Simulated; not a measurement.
Be on a Cd site in CdTe, calculated

Level of theory: PBE, no spin polarisation, scalar-relativistic; plane waves to 420 eV (PAW set soft_2), k-mesh 2×2×2 shifted by half a step.

The relaxed host crystal (Kohn–Sham gap 0.58 eV):

```
Cd Te
1.0
     0.00000    3.31002    3.31002
     3.31002    0.00000    3.31002
     3.31002    3.31002    0.00000
Cd Te
1 1
Direct
  0.00000 0.00000 0.00000
  0.25000 0.25000 0.25000
```

Supercell of 32 atoms, rows of the matrix [[-1,-1,3],[-1,-1,-1],[3,-1,-1]] times the cell vectors; Be on a Cd site at (0.000, 0.000, 0.000) in fractions of the cell above. Atoms are relaxed at the host's cell.

Q: How does the lattice relax around the defect, and where do the electrons go?

A: Distances from the Be atom (Å), by shell of the perfect crystal:

```csv
shell,perfect crystal,"relaxed, charge 0"
4 Te,2.87,2.54
```

```tsv
charge	gap of the cell on the mesh (eV)	carriers
0	2.12	none in the bands
```

On this mesh the host's own supercell has a gap of 2.17 eV.

Formation energy of the neutral defect: 0.61 eV, taking atoms from and to the elements' standard states (no corrections for gases), so it belongs to those chemical potentials alone.

Caveats: semilocal functionals make gaps too small, which shifts levels too; small supercell, so energies and levels can be off by tenths of an eV; the atoms kept the symmetry of the start, so a distorted state could lie lower.

Beryllium draws its four Te neighbours inward, from 2.87 to 2.54 Å, as expected for a much smaller group 2 cation on the Cd site. The bonds nevertheless stay longer than in zincblende BeTe, because the Te atoms are also held by the surrounding Cd lattice. This mismatch strain probably contributes to the positive formation energy.

Be supplies the same two valence electrons as the Cd it replaces, so the Te-derived bonding states stay filled and no carriers appear. The cell's gap of 2.12 eV, against 2.17 eV for the host on the same mesh, gives no sign of a deep level, in keeping with an isovalent substituent. Both values far exceed the host's 0.58 eV because the shifted mesh misses the zone centre, where CdTe has its direct gap. The slight decrease is therefore no evidence that Be narrows the fundamental gap; alloying with BeTe is known to widen it. The formation energy alone does not set a solubility limit, which also depends on competition with BeTe precipitation.

Time and hardware: 4 of the runs behind this (inputs of 2 to 32 atoms) took 1.4 to 86 s of wall time each, on 8 threads of Arm Neoverse V2. For example: PBE cell relaxation (2 atoms), 1.7 s; PBE single point (32 atoms), 14 s; PBE relaxation (32 atoms), 86 s. Launch command: `dft run input.yaml --threads 8 --pin off --max-ram 16384MiB --backend cpu --events-out ev --progress --plain --runs-dir out`. Each time covers all that its run computed. The machines were shared, and the program was a development build.
